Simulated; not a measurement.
Wanted: the native input for a run.

| Item | Value |
| --- | --- |
| Task | band structure |
| Functional | HSE03 |
| Potentials or basis | built-in PAW |
| Cutoff | 420 eV (not typed: the program's choice for these potentials) |
| k mesh | 5 × 5 × 3 |
| Occupations | fermi-dirac, width 0.05 eV |
| Spin | no spin polarisation |
| Path | [["G", "M", "K", "G", "A", "L", "H", "A"], ["L", "M"], ["K", "H"]] |
| Points for each segment of the path | 4 |

Crystal: TiSe2.

```
Se Ti
1.0
     3.53600    0.00000    0.00000
    -1.76800    3.06227    0.00000
     0.00000    0.00000    6.00400
Se Ti
2 1
Direct
  0.66667 0.33333 0.74480
  0.33333 0.66667 0.25520
  0.00000 0.00000 0.00000
```

The input as run:

input.yaml

```yaml
crystal:
  lattice:
    - [3.536, 0.0, 0.0]
    - [-1.768, 3.0622658278, 0.0]
    - [0.0, 0.0, 6.004]
  atoms:
    - { symbol: Se, position: [0.6666666667, 0.3333333333, 0.7448] }
    - { symbol: Se, position: [0.3333333333, 0.6666666667, 0.2552] }
    - { symbol: Ti, position: [0.0, 0.0, 0.0] }
hamiltonian:
  xc: { exchange: pbe, correlation: pbe, exx: { coeff: 0.25, omega: 0.3 } }
  pseudopotentials: { kind: paw }
kpoints:
  mp_grid: { grid: [5, 5, 3] }
  band_path:
    path:
      - [[0.0, 0.0, 0.0], [0.5, 0.0, 0.0], [0.3333333333, 0.3333333333, 0.0], [0.0, 0.0, 0.0], [0.0, 0.0, 0.5], [0.5, 0.0, 0.5], [0.3333333333, 0.3333333333, 0.5], [0.0, 0.0, 0.5]]
      - [[0.5, 0.0, 0.5], [0.5, 0.0, 0.0]]
      - [[0.3333333333, 0.3333333333, 0.0], [0.3333333333, 0.3333333333, 0.5]]
    npoints: 4
scf:
  occupations: { method: fermi_dirac, width: 0.05 }
  n_extra_bands: 7
output:
  forces: true
  stress: true
  eigenvalues: true
  fatbands: false
```

Potentials or basis: built-in PAW.

The run is started by

```sh
$ dft run input.yaml --threads 2 --pin off --max-ram 5632MiB --backend cpu --events-out ev --progress --plain --runs-dir out
```

It gave:

```yaml
Pressure: 0.2 GPa
Largest_force: 0.232 eV/Å
Band_gap_on_the_k_mesh: none (metal or under the smearing width)
```

Caveat: the k mesh is coarse (spacing up to 0.41 Å⁻¹), so the values aren't converged, least of all with exact exchange; the PAW data sets come from PBE, with cores solved anew for the run's functional, which leaves a small shift of forces and pressure; the thresholds are loose for stress.

Wall time 9 min on 2 threads of Intel(R) Xeon(R) Processor @ 2.50GHz (Skylake/Cascade Lake), with other jobs on the host, peak memory 1.2 GiB.
